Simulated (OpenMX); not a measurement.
The system is BiO.

```xyz
2
Lattice="1.9999 1.1546 3.1223 -1.9999 1.1546 3.1223 0.0000 -2.3093 3.1223" Properties=species:S:1:pos:R:3 pbc="T T T"
Bi    0.0000    0.0000    0.0681
O     0.0000    0.0000    2.5078
```

The cell comes from a database or a generator and needn't be the stable form of this composition.

| Quantity | Value |
| --- | --- |
| Program | OpenMX 3.8.5 |
| Task | single point |
| Functional | PBE |
| Potentials or basis | OpenMX 2013 PBE set, Bi8.0-s3p2d2f1, O6.0-s2p2d1, grid cutoff 500 Ry |
| k mesh | 9 × 9 × 9 |
| Occupations | fermi-dirac, width 0.05 eV |
| Spin | no spin polarisation |

On this cell: pressure 3.2 GPa; largest force 0.024 eV/Å; band gap on the k mesh none (metal or under the smearing width).

The same run follows on a disturbed copy (atoms moved at random, drawn with an rms of 0.05 Å):

```
Bi O
1.0
     1.99990    1.15464    3.12233
    -1.99990    1.15464    3.12233
     0.00000   -2.30928    3.12233
Bi O
1 1
Direct
  0.01275 0.01341 0.99617
  0.26991 0.27340 0.26041
```

What does the disturbed cell give?

The energy (extrapolated to zero smearing) moves by -0.0 meV/atom; pressure 3.2 GPa; largest force 0.031 eV/Å; band gap on the k mesh none (metal or under the smearing width).

Forces on the atoms (eV/Å):
```
Bi  -0.008 -0.013 -0.019
O    0.009  0.021  0.022
```

Caveats: spin-orbit coupling is left out, which moves the levels of the heavy elements; the basis of atomic orbitals isn't converged, which shifts pressures, moduli and gaps; an odd number of electrons without spin polarisation forces a metal; a magnetic or distorted state may lie lower.

Time and hardware: two timed runs behind this (PBE single point; inputs of 2 atoms) took 2.1 min of wall time each, on one thread of Arm Neoverse V1. Launch command: `openmx BiO.dat -nt 1 > BiO.std`. The hosts were shared with other jobs, which can slow a run.
